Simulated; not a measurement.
Orbital-resolved density of states of MnNi

```yaml
crystal:
  lattice:
    - [2.98000, 0.00000, 0.00000]
    - [0.00000, 2.98000, 0.00000]
    - [0.00000, 0.00000, 2.98000]
  atoms:
    - { symbol: Mn, position: [0.00000, 0.00000, 0.00000] }
    - { symbol: Ni, position: [0.50000, 0.50000, 0.50000] }
```

Atoms are numbered in the order listed.

The cell comes from COD entry 1523523, which wasn't checked; take it as a given geometry.

The magnetic state is the one reached from the start moments; no search over orders was made, so it needn't be the ground state.

Method: DFT, PBE, all-electron LAPW, scalar-relativistic.

Settings: a Γ-centred 14×14×14 k mesh, Fermi–Dirac smearing of 0.08 eV, basis error target 0.5 meV/atom, spin-polarised from start moments Mn1 4, Ni2 1.5 μB, ending with a cell moment of 4.48 μB.

States per eV for one atom of each kind, in 0.4 eV bins named by their centres, from the Fermi level, projected on a minimal set of Löwdin-orthogonalised atomic shells; orbitals are real harmonics on the Cartesian axes, equal curves share a column, and empty bins are left out, as is all above 6.8 eV, near the top of the computed bands.

Mn1 3d:

```
# E all all_up all_dn dz2_up=dx2-y2_up dz2_dn=dx2-y2_dn dxz_up=dyz_up=dxy_up dxz_dn=dyz_dn=dxy_dn
-6.3 0.01 0.01 0.00 0.00 0.00 0.00 0.00
-5.9 0.02 0.01 0.00 0.00 0.00 0.00 0.00
-5.5 0.04 0.03 0.01 0.00 0.00 0.01 0.00
-5.1 0.09 0.08 0.01 0.01 0.00 0.02 0.00
-4.7 0.31 0.29 0.02 0.02 0.00 0.08 0.00
-4.3 0.70 0.67 0.03 0.22 0.00 0.08 0.01
-3.9 0.81 0.76 0.06 0.26 0.00 0.08 0.02
-3.5 1.24 1.12 0.12 0.16 0.03 0.27 0.02
-3.1 1.51 1.34 0.17 0.20 0.04 0.32 0.03
-2.7 1.68 1.36 0.32 0.15 0.11 0.35 0.03
-2.3 0.68 0.43 0.25 0.05 0.07 0.11 0.04
-1.9 1.57 1.15 0.41 0.18 0.03 0.26 0.12
-1.5 2.59 2.10 0.49 0.65 0.03 0.27 0.14
-1.1 1.81 1.52 0.28 0.41 0.01 0.23 0.09
-0.7 0.87 0.82 0.04 0.05 0.00 0.24 0.01
-0.3 0.17 0.12 0.04 0.01 0.00 0.04 0.01
0.1 0.48 0.13 0.35 0.03 0.03 0.02 0.10
0.5 0.93 0.10 0.83 0.02 0.18 0.02 0.16
0.9 1.74 0.08 1.66 0.02 0.50 0.01 0.22
1.3 1.72 0.06 1.66 0.01 0.37 0.01 0.31
1.7 1.14 0.04 1.10 0.01 0.16 0.01 0.26
2.1 2.30 0.03 2.27 0.01 0.24 0.01 0.60
2.5 0.62 0.03 0.60 0.01 0.19 0.01 0.07
2.9 0.21 0.02 0.19 0.00 0.05 0.00 0.03
3.3 0.48 0.01 0.47 0.00 0.19 0.00 0.03
3.7 0.25 0.01 0.24 0.00 0.09 0.00 0.02
4.1 0.15 0.01 0.15 0.00 0.05 0.00 0.02
4.5 0.10 0.00 0.10 0.00 0.03 0.00 0.01
4.9 0.07 0.00 0.06 0.00 0.02 0.00 0.01
5.3 0.05 0.01 0.04 0.00 0.01 0.00 0.01
5.7 0.05 0.02 0.03 0.00 0.01 0.01 0.00
6.1 0.03 0.02 0.01 0.00 0.00 0.01 0.00
6.5 0.02 0.01 0.01 0.00 0.00 0.00 0.00
```

Ni2 3d:

```
# E all all_up all_dn dz2_up=dx2-y2_up dz2_dn=dx2-y2_dn dxz_up=dyz_up=dxy_up dxz_dn=dyz_dn=dxy_dn
-6.3 0.01 0.00 0.00 0.00 0.00 0.00 0.00
-5.9 0.01 0.01 0.00 0.00 0.00 0.00 0.00
-5.5 0.02 0.02 0.01 0.00 0.00 0.00 0.00
-5.1 0.06 0.05 0.01 0.01 0.00 0.01 0.00
-4.7 0.17 0.15 0.03 0.05 0.01 0.01 0.00
-4.3 0.56 0.51 0.05 0.14 0.01 0.07 0.01
-3.9 0.73 0.66 0.07 0.21 0.02 0.08 0.01
-3.5 1.10 0.86 0.24 0.19 0.04 0.16 0.06
-3.1 1.96 1.47 0.49 0.14 0.07 0.39 0.12
-2.7 2.70 1.74 0.96 0.18 0.31 0.46 0.11
-2.3 2.17 0.62 1.55 0.08 0.24 0.15 0.36
-1.9 3.91 1.42 2.49 0.41 0.37 0.20 0.59
-1.5 5.70 2.79 2.90 0.89 0.29 0.34 0.77
-1.1 1.57 0.88 0.69 0.10 0.10 0.22 0.17
-0.7 0.77 0.70 0.07 0.02 0.03 0.22 0.00
-0.3 0.32 0.11 0.21 0.01 0.10 0.03 0.00
0.1 0.87 0.07 0.80 0.00 0.39 0.02 0.01
0.5 0.55 0.06 0.48 0.00 0.23 0.02 0.01
0.9 0.56 0.05 0.51 0.00 0.23 0.01 0.02
1.3 0.24 0.04 0.20 0.00 0.03 0.01 0.05
1.7 0.15 0.03 0.12 0.00 0.00 0.01 0.04
2.1 0.31 0.03 0.28 0.00 0.00 0.01 0.09
2.5 0.08 0.02 0.06 0.00 0.00 0.01 0.02
2.9 0.04 0.02 0.02 0.00 0.00 0.00 0.01
3.3 0.04 0.01 0.02 0.00 0.00 0.00 0.01
3.7 0.03 0.01 0.02 0.00 0.00 0.00 0.01
4.1 0.02 0.01 0.02 0.00 0.00 0.00 0.01
4.5 0.02 0.00 0.01 0.00 0.00 0.00 0.00
4.9 0.01 0.00 0.01 0.00 0.00 0.00 0.00
5.3 0.01 0.00 0.01 0.00 0.00 0.00 0.00
5.7 0.02 0.02 0.01 0.00 0.00 0.00 0.00
6.1 0.02 0.02 0.00 0.00 0.00 0.00 0.00
6.5 0.01 0.01 0.00 0.00 0.00 0.00 0.00
```

Mn1 4s:

```
# E all all_up all_dn
-8.3 0.01 0.01 0.00
-7.9 0.04 0.03 0.01
-7.5 0.07 0.04 0.03
-7.1 0.09 0.05 0.04
-6.7 0.11 0.06 0.05
-6.3 0.13 0.07 0.06
-5.9 0.15 0.08 0.06
-5.5 0.17 0.10 0.07
-5.1 0.19 0.11 0.08
-4.7 0.17 0.09 0.08
-4.3 0.24 0.17 0.07
-3.9 0.16 0.10 0.07
-3.5 0.18 0.02 0.16
-3.1 0.20 0.03 0.17
-2.7 0.14 0.06 0.08
-2.3 0.03 0.03 0.01
-1.9 0.03 0.02 0.01
-1.5 0.09 0.02 0.08
-1.1 0.10 0.03 0.07
-0.7 0.04 0.02 0.02
-0.3 0.03 0.02 0.00
0.1 0.10 0.07 0.03
0.5 0.11 0.08 0.04
0.9 0.09 0.07 0.01
1.3 0.08 0.07 0.01
1.7 0.07 0.06 0.01
2.1 0.07 0.05 0.02
2.5 0.06 0.04 0.02
2.9 0.05 0.03 0.02
3.3 0.13 0.03 0.10
3.7 0.09 0.02 0.07
4.1 0.07 0.02 0.05
4.5 0.05 0.01 0.04
4.9 0.04 0.01 0.03
5.3 0.04 0.02 0.02
5.7 0.11 0.10 0.01
6.1 0.11 0.10 0.01
6.5 0.08 0.08 0.00
```

Ni2 4s:

```
# E all all_up all_dn
-8.3 0.01 0.01 0.00
-7.9 0.03 0.02 0.01
-7.5 0.06 0.03 0.03
-7.1 0.08 0.04 0.04
-6.7 0.10 0.05 0.05
-6.3 0.12 0.07 0.06
-5.9 0.15 0.08 0.07
-5.5 0.18 0.10 0.08
-5.1 0.23 0.13 0.10
-4.7 0.32 0.20 0.13
-4.3 0.27 0.11 0.15
-3.9 0.19 0.05 0.14
-3.5 0.12 0.01 0.11
-3.1 0.12 0.02 0.10
-2.7 0.16 0.07 0.09
-2.3 0.05 0.03 0.03
-1.9 0.03 0.01 0.02
-1.5 0.08 0.03 0.05
-1.1 0.07 0.05 0.02
-0.7 0.05 0.04 0.01
-0.3 0.05 0.04 0.01
0.1 0.12 0.04 0.08
0.5 0.08 0.05 0.04
0.9 0.08 0.05 0.03
1.3 0.07 0.05 0.02
1.7 0.06 0.05 0.01
2.1 0.06 0.04 0.02
2.5 0.05 0.04 0.01
2.9 0.05 0.03 0.01
3.3 0.05 0.03 0.03
3.7 0.05 0.02 0.03
4.1 0.05 0.02 0.03
4.5 0.04 0.01 0.03
4.9 0.03 0.01 0.02
5.3 0.09 0.07 0.02
5.7 0.14 0.13 0.01
6.1 0.12 0.11 0.01
6.5 0.08 0.08 0.01
```

Run time: the run behind this (2 atoms in its input) took 84 s (wall time) on one thread (processor not recorded). The program was a development build.
